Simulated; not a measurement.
**KCl with Rb replacing K, one structure, two calculations**

Cell: a supercell of KCl (rock salt type, Fm-3m) built from an entry of the Crystallography Open Database (COD), with the ions relaxed around the defect (PBE).

Space group Fm-3m (No. 225); a = 18.8788 Å.

| site | Wyckoff | site symmetry | x | y | z |
| --- | --- | --- | --- | --- | --- |
| Rb | 4a | m-3m | 0.0000 | 0.0000 | 0.0000 |
| K2 | 48h | m.m2 | 0.1670 | 0.1670 | 0.0000 |
| K5 | 32f | .3m | 0.3334 | 0.1666 | 0.1666 |
| K15 | 24e | 4m.m | 0.5000 | 0.5000 | 0.3350 |
| Cl28 | 32f | .3m | 0.1667 | 0.1667 | 0.1667 |
| Cl30 | 24e | 4m.m | 0.5000 | 0.5000 | 0.1708 |
| Cl32 | 48i | m.m2 | 0.5000 | 0.3335 | 0.3335 |
| Cl41 | 4b | m-3m | 0.5000 | 0.5000 | 0.5000 |

One atom of each set is listed; the run and its k-mesh use a cell of 54 atoms with edges of 13.35, 13.35, 13.35 Å.

First run. All values are calculated (DFT, PBE, plane waves and PAW, scalar-relativistic, 420 eV cutoff, Γ-centred 2×2×2 k-points, Fermi–Dirac smearing 0.01 eV), not measured.

| site | V_zz (10²¹ V/m²) | η |
| --- | --- | --- |
| Rb | 0.00 | – |
| K2 | 0.16 | 0.84 |
| K15 | -0.20 | 0.00 |
| Cl28 | 0.048 | 0.00 |
| Cl30 | -0.43 | 0.00 |
| Cl32 | -0.15 | 0.49 |

Second run. The same atoms and settings, except that the functional is r2SCAN and the cutoff is 500 eV.

Task: Given the first result, estimate the second.

Result: 

| site | V_zz | η | change of V_zz |
| --- | --- | --- | --- |
| Rb | 0.00 | – | 0.00 |
| K2 | 0.16 | 0.82 | 0.00 |
| K15 | -0.21 | 0.00 | -0.01 |
| Cl28 | 0.050 | 0.00 | 0.00 |
| Cl30 | -0.49 | 0.00 | -0.06 |
| Cl32 | -0.15 | 0.45 | 0.00 |

The largest change of V_zz is on Cl30, from -0.43 to -0.49. Other sites with |V_zz| of 0.02 or less aren't listed.

The defect repeats with the cell of 54 atoms, so it feels its images: sites between two images don't show the values beside a lone defect, and zeros or small values of η there can come from the images' arrangement. The relaxation keeps the site symmetry m-3m of the start, so the impurity can't leave its site; a start off the site could end lower. Without spin–orbit coupling (the program notes it for Rb) the gradients can shift by some per cent, and by up to a factor of two, as the program warns.

Cost: of two timed runs behind this (inputs of 54 atoms), the shorter took 93 s of wall time and the longer 1.7 min, on 4 threads of Arm Neoverse V1. Launch command: `dft run input.yaml --threads 4 --pin off --max-ram 8192MiB --backend cpu --events-out ev --progress --plain --runs-dir out`. The hosts were shared, and the program was a development build.
